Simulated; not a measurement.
## TiRh under changes of volume

One of the cells (15.116 Å³/atom); the others are scaled copies at fixed shape and fractional positions:

```xyz
2
Lattice="3.1152 0.0000 0.0000 0.0000 3.1152 0.0000 0.0000 0.0000 3.1152" Properties=species:S:1:pos:R:3 pbc="T T T"
Rh    0.0000    0.0000    0.0000
Ti    1.5576    1.5576    1.5576
```

The cell comes from a database or a generator and needn't be the stable form of this composition.

```yaml
Program: an electronic-structure code
Functional: PBEsol
Potentials_or_basis: built-in PAW
Cutoff: "420 eV (not typed: the program's choice for these potentials)"
k_mesh: 9 × 9 × 9
Occupations: fermi-dirac, width 0.05 eV
Spin: no spin polarisation
```

| volume (Å³/atom) | energy over the lowest point (meV/atom) | pressure (GPa) |
| --- | --- | --- |
| 14.209 | ? | ? |
| 14.511 | 0.00 | -0.3 |
| 14.813 | 4.48 | -4.4 |
| 15.116 | 16.23 | -8.0 |
| 15.418 | 34.47 | -11.2 |
| 15.720 | 58.49 | -14.1 |
| 16.023 | 87.68 | -16.7 |

What does the run at 14.209 Å³/atom give?

Energy over the lowest point 3.66 meV/atom; pressure 4.3 GPa.

Worked out: A Birch-Murnaghan fit of order 3 (a polynomial in V^(-2/3)) to the other rows has its minimum at 14.49 Å³/atom, just outside them, with B0 = V·E''(V) = 210 GPa and B' = 4.6. It gives 3.74 meV/atom at 14.209 Å³/atom, against the run's 3.66, and -dE/dV = 4.3 GPa, against 4.3.

Energies are extrapolated to zero smearing.

Caveats: the PAW data sets come from PBE, with cores solved anew for the run's functional, which leaves a small shift of forces and pressure.

Time and hardware: 7 timed runs behind this (PBEsol single point; inputs of 2 atoms) took 1.9 to 3 s of wall time each (median 2.1 s), on 2 threads of Intel Xeon at 2.5 GHz (Skylake/Cascade Lake). Launch command: `dft run input.yaml --threads 2 --pin off --max-ram 5632MiB --backend cpu --events-out ev --progress --plain --runs-dir out`. The hosts were shared, so the times are rough. The program was a development build.
